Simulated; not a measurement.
**Varying the input for CaSn3**

The reference input for the program (plane-wave DFT with PAW):

```yaml
crystal:
  lattice:
    - [4.732, 0.0, 0.0]
    - [0.0, 4.732, 0.0]
    - [0.0, 0.0, 4.732]
  atoms:
    - { symbol: Ca, position: [0.0, 0.0, 0.0] }
    - { symbol: Sn, position: [0.0, 0.5, 0.5] }
    - { symbol: Sn, position: [0.5, 0.0, 0.5] }
    - { symbol: Sn, position: [0.5, 0.5, 0.0] }
basis:
  ecutwfc: 420
kpoints:
  mp_grid: { grid: [4, 4, 4] }
hamiltonian:
  xc: pbe
scf:
  occupations: { method: gaussian, width: 0.1 }
output:
  forces: true
  stress: true
  eigenvalues: true
```

Command:

```bash
dft run input.yaml --threads 1 --pin off --max-ram 1331MiB --backend cpu --events-out ev --progress --plain --runs-dir out
```

The run converges in 6 SCF iterations on 10 irreducible k-points: pressure 1.05 GPa, no gap. Time: 3.8 s on 1 thread of Arm Neoverse N1, on a shared host, peak memory 0.39 GiB.

The inputs are trials, many of them unsound on purpose. Their numbers show the effect of the settings and aren't properties of the material. Each trial's input is given as a difference from the reference's; energies are extrapolated to zero smearing where there is one, and pressure is positive in compression. Charged cells sit in a uniform background, and their pressures hang on that convention.

**Question.** Trial 1:

```diff
 crystal:
+  symmetry: { detect: false }
 basis:
-  ecutwfc: 420
+  ecutwfc: "22 Ha"
+  precision: f64
 kpoints:
-  mp_grid: { grid: [4, 4, 4] }
+  mp_grid: { grid: [1, 1, 1] }
 scf:
+  convergence: { dr2_threshold: "1e-7 eV" }
```

How does this run end?

**Answer.** The run converges in 8 SCF iterations on 1 irreducible k-point: energy 1.41 eV per atom above the reference, pressure 11.00 GPa. It took 1.9 s. It warns that the SCF threshold is loose for the stress.

**Question.** Trial 2:

```diff
 hamiltonian:
+  dispersion: none
 scf:
-  occupations: { method: gaussian, width: 0.1 }
+  occupations: { method: fermi_dirac }
```

How does this run end?

**Answer.** The run converges in 6 SCF iterations on 10 irreducible k-points: pressure 1.09 GPa, no gap. It took 3.7 s.

**Question.** Trial 3:

```diff
 scf:
-  occupations: { method: gaussian, width: 0.1 }
+  occupations: { method: gaussian, width: 0.074 }
```

What does the program give?

**Answer.** The run converges in 6 SCF iterations on 10 irreducible k-points: the reference's energy to 0.01 meV per atom, pressure 1.10 GPa, no gap. It took 3.9 s.

**Question.** Trial 4:

```diff
+total_charge: -2
```

How does this run end?

**Answer.** The run converges in 8 SCF iterations on 10 irreducible k-points: pressure -4.77 GPa (with the neutralising background of the charged cell), no gap. It took 5.2 s.

**Question.** Trial 5:

```diff
+total_charge: 2
 scf:
+  n_extra_bands: 12
```

What happens?

**Answer.** The run converges in 7 SCF iterations on 10 irreducible k-points: pressure 10.36 GPa (with the neutralising background of the charged cell), no gap. It took 4.8 s.

**Question.** Trial 6:

```diff
 basis:
-  ecutwfc: 420
+  ecutwfc: "13 Ha"
 kpoints:
-  mp_grid: { grid: [4, 4, 4] }
+  mp_grid: { grid: [3, 1, 1] }
 scf:
+  mixing: { ndim: 4, preconditioner: ldos }
+  initial_density: { chi_scale: 0, normalization: atom }
+  max_iter: 80
+  convergence: { dr2_threshold: "1e-11 eV" }
```

What does the program give?

**Answer.** The run converges in 23 SCF iterations on 2 irreducible k-points: energy 959 meV per atom above the reference, pressure 8.32 GPa, no gap. It took 2.5 s. It warns that the cutoff lies under the recommended one, 420 eV for these potentials; that the mesh lowers the symmetry.